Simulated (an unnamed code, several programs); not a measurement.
K₄ZnP₂ (started from an entry of an open crystallographic database), relaxed with r2SCAN in the unnamed code (plane waves, PAW): the symmetry is R-3m (No. 166, trigonal); conventional cell a = 5.634 Å, c = 26.096 Å, 34.15 Å³ an atom. Around K lie 3 P at 3.36 Å and 3 Zn at 3.52 Å; around K lie 4 P at 3.24–3.42 Å; around Zn lie 2 P at 2.19 Å and 6 K at 3.52 Å; around P lie 1 Zn at 2.19 Å and 7 K at 3.24–3.42 Å. The cell was then scaled with its shape and fractional coordinates held, which makes it stiffer than a relaxed compression. The values are computed, spin-unpolarised, and not measurements.

```csv
V (Å³/atom),E (meV/atom)
32.105,9.87
33.130,2.34
34.154,0.00
36.204,7.93
```

(1) Pass a cubic E = c₀ + c₁u + c₂u² + c₃u³, with u = V − 33.898 Å³, through these points.

(2) Where is the minimum, and what bulk modulus follows?

(3) Predict the energy and the pressure at the withheld volume, 35.179 Å³.

## Answers

(1) c₀ = 0.14, c₁ = -1.103, c₂ = 2.207, c₃ = -0.1142 (meV and Å³).

(2) dE/du = 0 at u = +0.255, so V₀ = 34.15 Å³. B = V₀ d²E/dV² = 34.15 × (2c₂ + 6c₃u) = 34.15 × 4.239 = 145 meV/Å³, and 1 meV/Å³ is 0.16022 GPa: 23 GPa. A third-order Birch-Murnaghan fit to all five points gives 34.16 Å³ and 23 GPa.

(3) With u = +1.281: E ≈ 2.11 meV and P = −dE/dV ≈ -0.64 GPa. The run gives 2.08 meV and, from its stress, -0.64 GPa.

Time and hardware: 5 of the runs behind this (r2SCAN single point; inputs of 7 atoms) needed 7.8 to 8.6 s of wall time each (median 8 s), on 2 threads of Arm Neoverse V2. Launch command: `dft run input.yaml --threads 2 --pin off --max-ram 3686MiB --backend cpu --events-out ev --progress --plain --runs-dir out`. The hosts were shared, and the unnamed code was a development build.
